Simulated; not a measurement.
Sr2HfO4 (I4/mmm) from a database structure, relaxed with r2SCAN. The symmetry is I4/mmm (No. 139, tetragonal); conventional cell a = 4.090 Å, c = 12.745 Å, 15.23 Å³ an atom. Around Sr lie 9 O at 2.40–2.90 Å; around Hf lie 6 O at 2.05–2.09 Å; around O lie 2 Hf at 2.05 Å and 4 Sr at 2.78 Å; around O lie 1 Hf at 2.09 Å and 5 Sr at 2.40–2.90 Å.

```cif
data_structure
_symmetry_space_group_name_H-M 'I4/mmm'
_symmetry_Int_Tables_number 139
_cell_length_a 4.0902
_cell_length_b 4.0902
_cell_length_c 12.7446
_cell_angle_alpha 90.000
_cell_angle_beta 90.000
_cell_angle_gamma 90.000
_cell_volume 213.22
loop_
_atom_site_label
_atom_site_type_symbol
_atom_site_symmetry_multiplicity
_atom_site_Wyckoff_symbol
_atom_site_fract_x
_atom_site_fract_y
_atom_site_fract_z
_atom_site_occupancy
Sr1 Sr 4 e 0.50000 0.50000 0.14741 1
Hf1 Hf 2 a 0.00000 0.00000 0.00000 1
O1 O 4 c 0.00000 0.50000 0.00000 1
O2 O 4 e 0.50000 0.50000 0.33566 1
```

The questions ask for values computed with a plane-wave code on this geometry. (Simulation; no magnetic order is allowed.)

Given (8×8×8 mesh): With PBE the valence top lies at X and the conduction bottom at Γ, 3.74 eV higher; the smallest vertical gap, at Γ, is 3.82 eV.

Q: Estimate the gap with PBE+SOC on 8×8×8.

A: With PBE+SOC the valence top lies at X and the conduction bottom at Γ, 3.73 eV higher; the smallest vertical gap, at Γ, is 3.77 eV. The gap differs by -0.01 eV from PBE's.

Q: What does r2SCAN give for the gap (8×8×8 mesh)?

A: r2SCAN gives an indirect gap of 4.28 eV, from X to Γ; the least direct gap is 4.37 eV at Γ. The gap differs by +0.54 eV from PBE's.

Q: How does the gap change from PBE to HSE06 (6×6×6)?

A: HSE06 gives an indirect gap of 5.27 eV, from X to Γ; the least direct gap is 5.43 eV at Γ. The gap differs by +1.53 eV from PBE's.

Q: How does the gap change from PBE to PBE0 (6×6×6)?

A: With PBE0 the valence top lies at X and the conduction bottom at Γ, 6.02 eV higher; the smallest vertical gap, at Γ, is 6.19 eV. The gap differs by +2.28 eV from PBE's.

Q: Roughly how does the cost of the PBE+SOC run (8×8×8) compare with r2SCAN's (8×8×8)?

A: About 3 times as much (50 core-seconds against 15 core-seconds, on 4 threads of AMD EPYC 9R45 96-Core Processor (Zen 5), with other jobs on the host).

Q: How strongly does the crystal screen a field with clamped ions (r2SCAN)?

A: The electronic dielectric tensor ε∞ is 3.77 along x and y, 3.85 along z. Born charges, averaged over directions: Sr +2.45, Hf +5.40, O -2.68 to -2.47 e.

Only the levels marked +SOC include spin-orbit coupling.
